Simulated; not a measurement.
## Coordination and S-33 quadrupole coupling in Li6PS5Cl

Cell: a Materials Project structure (computed, not necessarily an observed phase).

Space group F-43m (No. 216); a = 10.2795 Å.

| site | Wyckoff | site symmetry | x | y | z |
| --- | --- | --- | --- | --- | --- |
| Li | 24g | 2.mm | 0.7500 | 0.2500 | 0.9769 |
| P | 4b | -43m | 0.5000 | 0.5000 | 0.5000 |
| S8 | 16e | .3m | 0.6155 | 0.6155 | 0.6155 |
| S12 | 4c | -43m | 0.7500 | 0.2500 | 0.7500 |
| Cl | 4a | -43m | 0.0000 | 0.0000 | 0.0000 |

One atom of each set is listed; the run and its k-mesh use a cell of 13 atoms with edges of 7.27, 7.27, 7.27 Å.

The numbers come from a DFT calculation (PBE, plane waves and PAW (field gradients read without the response of the frozen cores, which leaves them typically 4 to 6 % off), scalar-relativistic, 420 eV cutoff, Γ-centred 5×5×5 k-points, Fermi–Dirac smearing 0.02 eV).

Q(S-33) = -69.40 mb.

Problem. Order the S environments from the weakest to the strongest quadrupole coupling.
A. S12: 6 Li at 2.33 Å
B. S8: 1 P at 2.06 Å, 3 Li at 2.42 Å

Solution. A (0 MHz, η = –), B (33.5 MHz, η = 0.00).

An axis of threefold or higher order runs through S8, so V_zz lies along it and η is zero. S12 sits on a cubic site, where every gradient vanishes.

The run behind this (13 atoms in its input) took 7.6 s of wall time on one thread of AMD EPYC 9R14 (Zen 4), with a peak memory of 0.52 GiB. Command: `dft run input.yaml --threads 1 --pin off --max-ram 3072MiB --backend cpu --events-out ev --progress --plain --runs-dir out`. The host was shared, and the program was a development build.
